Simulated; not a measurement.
# ScPIr: a trial structure relaxed, part 3 of 3

Where does ScPIr go from the start given, structure listed in a database for this formula (P-62m, No. 189)?

DFT PBE, scalar-relativistic, plane waves, PAW.

### Step 4. The same system, input altered

Contents of input.yaml:

```yaml
crystal:
  lattice:
    - [6.3640758269, 0.0, 0.0]
    - [-3.1820379134, 5.5114513377, 0.0]
    - [0.0, 0.0, 3.9251418679]
  atoms:
    - { symbol: Sc, position: [0.0, 0.4184540062, 0.5] }
    - { symbol: Sc, position: [0.5815459938, 0.5815459938, 0.5] }
    - { symbol: Sc, position: [0.4184540062, 0.0, 0.5] }
    - { symbol: P, position: [0.6666666667, 0.3333333333, 0.0] }
    - { symbol: P, position: [0.3333333333, 0.6666666667, 0.0] }
    - { symbol: P, position: [0.0, 0.0, 0.5] }
    - { symbol: Ir, position: [0.0, 0.7502491462, 0.0] }
    - { symbol: Ir, position: [0.2497508538, 0.2497508538, 0.0] }
    - { symbol: Ir, position: [0.7502491462, 0.0, 0.0] }
basis:
  ecutwfc: 420
kpoints:
  mp_grid: { grid: [6, 6, 10] }
hamiltonian:
  xc: pbe
scf:
  occupations: { method: gaussian, width: 0.1 }
  max_iter: 100
output:
  forces: true
  eigenvalues: true
  stress: true
total_charge: -4
```

On the command line:

```console
> dft run input.yaml --threads 1 --pin off --max-ram 2560MiB --backend cpu --events-out ev --progress --plain --runs-dir out
```

Log, cut to the lines that bear on the results:

```text
Warning: RAYON_NUM_THREADS=1 ignored (pool sized by the plan → 1); use --threads N
[...]
Pseudopotentials: kind: paw
Pseudopotential: Sc, paw, valence charge 11, recommended cutoff 420 eV (normal), Sc.paw
Pseudopotential: P, paw, valence charge 5, recommended cutoff 420 eV (normal), P.paw
Pseudopotential: Ir, paw, valence charge 17, recommended cutoff 420 eV (normal), Ir.paw
Functional definition: PBE
[...]
Crystal: 9 atoms, lattice volume = 137.676 Å³
[...]
  atom   5  P      0.00000000    -0.00000000     0.00000000
  atom   6  P      0.00000000     0.00000000     0.00000000
  atom   7  Ir     0.82771643    -1.43364691     0.00000000
  atom   8  Ir     0.82771643     1.43364691     0.00000000
[...]
--- Stress (GPa, compression-positive) ---
      -17.819149       0.000000      -0.000000
        0.000000     -17.819149      -0.000000
       -0.000000      -0.000000     -20.868746
  P = ⅓ Tr σ = -18.8357 GPa (-188.357 kbar)
--- Band table (eV; the first three rows and the last of 42) ---
[...]
```

Run time: 45 s. Hardware: 1 thread of Arm Neoverse V2, shared host; peak memory 0.53 GiB.

### Step 5. Can this result be trusted?

This run ends as converged. It gives a pressure of -19 GPa, far from the sound run.

In the input, total_charge is -4. The net charge is not the one intended, so the run treats another number of electrons.

To undo it: delete total_charge (the default then holds).

| run | ending | energy change | pressure (GPa) | gap (eV) | force (eV/Å) | cycles | time |
| --- | --- | --- | --- | --- | --- | --- | --- |
| step 3 | converged | - | 0.0 | 0.00 | 0.01 | - | 3.5 min |
| altered | converged | not comparable | -18.8 | 0.00 | 1.66 | 9 | 45 s |

A change of charge puts the total energy on another scale; the pressure goes from 0.0 to -18.8 GPa and the largest force goes from 0.01 to 1.66 eV/Å. A charged periodic cell is neutralised by a uniform background, so its energy and pressure also depend on the cell's size.

### Step 6. Results

This closing draws on all 3 parts. Changes of volume or cell count from the first structure of part 1.

Formation energies count from the elements, computed with the same settings in runs not shown here.

| quantity | value |
| --- | --- |
| cell | a = 6.364 Å, b = 6.364 Å, c = 3.925 Å, α = 90.00°, β = 90.00°, γ = 120.00° |
| space group | P-62m (No. 189) |
| volume | 15.30 Å³/atom |
| gap on the mesh | none (metal) |
| formation energy from the elements | -1.196 eV/atom |

In words: The space group stayed P-62m, and from the first guess the volume went from 15.17 to 15.30 Å³/atom. With -1.20 eV/atom it lies under the elements, which doesn't yet make it stable against other compounds of them. The runs treat Ir without spin-orbit coupling.
